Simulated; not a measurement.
La2NiO4: what the numbers say

**What was measured.** A cell as deposited of tetragonal La2NiO4 (space group I4/mmm), temperature not stated, from the Crystallography Open Database (2003), has a, c = 3.884, 12.753 Å and 13.74 Å³/atom.

Computed with an electronic-structure code (plane waves, PAW, 420 eV cutoff): PBE+U (U_eff = 6.2 eV on Ni 3d), scalar-relativistic, collinear spin, Γ-centred 10×10×10 mesh, 0.05 eV Gaussian smearing. The datasets are the program's generated set soft_2.

The chain of runs began from a cell as deposited in COD, expanded in volume.

The relaxed structure (symmetry read at 0.01 Å). It takes space group I4/mmm (No. 139, tetragonal). Conventional cell: a = 3.942 Å, b = 3.942 Å, c = 12.527 Å, α = 90.00°, β = 90.00°, γ = 90.00°. Around La (site symmetry 4mm) lie 5 O at 2.30 to 2.61 Å. Ni (site symmetry 4/mmm) is surrounded by 6 O at 1.97 to 2.25 Å. O (site symmetry mmm) has 2 Ni at 1.97 Å as nearest neighbours. O (site symmetry 4mm) is surrounded by 1 Ni at 2.25 Å and 1 La at 2.30 Å. (Neighbours are counted to 15 % beyond the shortest distance.)

Results at this level of theory:

- Volume: 13.91 Å³/atom
- Band gap: 0.54 eV
- Smallest direct gap: 2.24 eV (over both spins)
- Magnetic state: ferromagnetic (the only order tried)
- Site spin moments: Ni 1.68; O 0.07 μB
- Spin moment of the cell: 2.00 μB
- Bader charges: La 2.03; Ni 1.23; O -1.31, -1.34 e
- f electrons (orthogonalised atomic orbitals): La 0.29
- Bulk modulus (Birch–Murnaghan): 139 GPa
- Pressure derivative B0′: 4.9
- Shear modulus (Hill): 67 GPa
- Young's modulus: 173 GPa
- Poisson's ratio: 0.29
- Elastically stable: yes

It is indirect: 0.54 eV, against 2.24 eV for the smallest direct gap. Within 0.6 eV of the edges the projected states are 78 % O 2p at the top of the valence band and 70 % La 5d at the bottom of the conduction band. Crossing the gap moves an electron from the anion's filled p shell to the metal's empty orbitals, as in polar semiconductors.

Question: What fixes the bond lengths?

Answer: Shannon's ionic radii give a check on the bond lengths: Ni²⁺ with 6 neighbours 0.69 Å + O²⁻ 1.40 Å (six-fold value) = 2.09 Å against a computed mean of 2.06 Å. Sums and bonds agree within 3 %, so ion sizes set the bond lengths.

Question: How ionic is it?

Answer: Bader charges against formal ones: La +2.03 (+3), Ni +1.23 (+2), O −1.32 (−2). The cations give up 66 % of the formal charge; Bader charges stay under formal ones because the anions' density reaches into the cations' basins.

Question: How stiff is it, in energy terms?

Answer: B0·V0 = 139.3 GPa × 13.90 Å³ = 12.09 eV/atom sets the scale: near the minimum ΔE ≈ ½ B0 V0 x², with x = V/V0 − 1, and a pressure of 1.4 GPa squeezes the volume by about 1 %. At the ends of the curve: x = −5.5 % predicts 18.3 meV/atom and the run gives 20.4; x = +10.0 % predicts 60.5 meV/atom and the run gives 50.2. The curve is steeper than the parabola on the compressed side and flatter on the expanded side: the bulk modulus rises with pressure.

Question: Which Debye temperature follows from the elastic moduli?

Answer: K = 140 GPa and G = 67 GPa (Hill). With a density of 6.832 g/cm³ (mean mass 57.2 u, 13.91 Å³/atom), K = 140.4 and G = 67.0 GPa from the unrounded constants, v_l = √((K + 4G/3)/ρ) = 5800 m/s and v_t = √(G/ρ) = 3130 m/s. The mean [(1/v_l³ + 2/v_t³)/3]^(−1/3) is 3500 m/s, and θ_D = (ħ/k_B)(6π²/V)^(1/3) v_m ≈ 430 K, with V the volume an atom.

**Comparison.** The computed cell (3.942, 12.527 Å, 13.91 Å³/atom) differs from the database's by +1.2 % in volume, about +0.4 % in length. The axes miss by +1.5 %, −1.8 %, so errors cancel in the volume. PBE tends to overestimate volumes, and a Hubbard U, which takes the open shell out of the bonding, usually adds to that.

With a Hubbard U or exact exchange the result depends on the state in which the open shell ends, and a lower one can't be excluded. Scalar-relativistic only: spin–orbit splittings of the heavy atoms' levels are missing. Site moments are of spin, integrated over atomic spheres. Only parallel moments were tried, so the real magnetic order may be another.

Time and hardware: 9 of the runs behind this (inputs of 7 atoms) took 32 s to 7.5 min of wall time each (median 4.1 min), on 4 threads of AMD EPYC (Zen 3) or AMD EPYC 9R45 (Zen 5). For example: PBE+U fixed-volume relaxation (7 runs), 32 s to 6.2 min each; PBE+U elastic-constant run, 7.5 min. Launch command: `dft run input.yaml --threads 4 --pin off --max-ram 8192MiB --backend cpu --events-out ev --progress --plain --runs-dir out`. Each time covers all that its run computed. The hosts were shared with other jobs. The program was a development build.
